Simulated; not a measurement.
This input for LiC was spoiled on purpose:

```yaml
crystal:
  lattice:
    - [-1.45146318, 1.93204017, 2.14773907]
    - [1.45146318, -1.93204017, 2.14773907]
    - [1.45146318, 1.93204017, -2.14773907]
  atoms:
    - { symbol: Li, position: [0.7380432383, 0.2380432383, 0.5] }
    - { symbol: Li, position: [0.2619567617, 0.7619567617, 0.5] }
    - { symbol: C, position: [0.130208202, 0.0, 0.130208202] }
    - { symbol: C, position: [0.869791798, 0.0, 0.869791798] }
basis:
  ecutwfc: 420
  ecutrho_ratio: 4
kpoints:
  mp_grid: { grid: [12, 12, 12] }
hamiltonian:
  xc: pbe
scf:
  occupations: { method: gaussian, width: 0.05 }
  max_iter: 50
output:
  forces: true
  stress: true
```

Launched as:
```sh
dft run input.yaml --threads 4 --pin off --max-ram 7168MiB --backend cpu --events-out ev --progress --plain --runs-dir out
```

What the program printed:

```
SCF iter   1: F=—  HF=-903.801048 eV  |F-HF|=—  |Δ(HF+E_count)|=         —  Δρ=1.13e-2  dr2=2.30e-2
SCF iter   2: F=—  HF=-903.799133 eV  |F-HF|=—  |Δ(HF+E_count)|=   1.92e-3  Δρ=5.15e-3  dr2=3.23e-3
SCF iter   3: F=—  HF=-903.800890 eV  |F-HF|=—  |Δ(HF+E_count)|=   1.76e-3  Δρ=9.36e-4  dr2=1.21e-4
SCF iter   4: F=—  HF=-903.800968 eV  |F-HF|=—  |Δ(HF+E_count)|=   7.82e-5  Δρ=2.23e-4  dr2=3.11e-6
SCF iter   5: F=—  HF=-903.800950 eV  |F-HF|=—  |Δ(HF+E_count)|=   1.86e-5  Δρ=2.94e-5  dr2=5.50e-8
SCF iter   6: F=-903.800950 eV  HF=-903.800950 eV  |F-HF|=8.16e-10  |Δ(HF+E_count)|=   1.24e-7  Δρ=3.02e-6  dr2=6.50e-10
```

```
SCF 1 converged in 6 iterations: F = -903.800950 eV  dr2 = 6.50e-10
SCF converged after 6 iterations
Free energy (F): -903.800950 eV
E sigma→0 (E₀):  -903.800950 eV
Fermi energy:    8.181328 eV
--- Forces (eV/Å), atoms counted from 1 ---
  atom   1  Li     0.00000000     0.00000000     0.71689476
  atom   2  Li     0.00000000     0.00000000    -0.71689476
  atom   3  C      0.00000000    37.37540249     0.00000000
  atom   4  C      0.00000000   -37.37540249     0.00000000
--- Stress (GPa, compression-positive) ---
       69.223463       0.000000       0.000000
        0.000000     365.227621       0.000000
        0.000000       0.000000      83.965244
  P = ⅓ Tr σ = 172.8054 GPa (1728.054 kbar)
```

Question: What is wrong with it?

Answer: A lattice far too small. Against the sound input: crystal.lattice: changed (the cap on iterations is only a precaution).

The run converged all the same; its pressure of 173 GPa shows the fault against the sound run's. Its energy lies 1865 meV/atom from the sound one. Run time: 1.3 s on 4 threads of Arm Neoverse V2, on a shared host, peak memory 0.34 GiB. The run before the change (PBE, 420 eV, 12×12×12 mesh) gave:

| run | P (GPa) | gap on the mesh (eV) | cell moment (μB) | largest force component (eV/Å) |
| --- | --- | --- | --- | --- |
| sound | 0.0 | 3.31 | – | 0.004 |
| spoiled | 172.8 | 3.07 | – | 37.375 |

The chain of runs began from a cell as deposited in COD, expanded in volume.

Of that run: Semilocal functionals underestimate band gaps, commonly by a third or more.
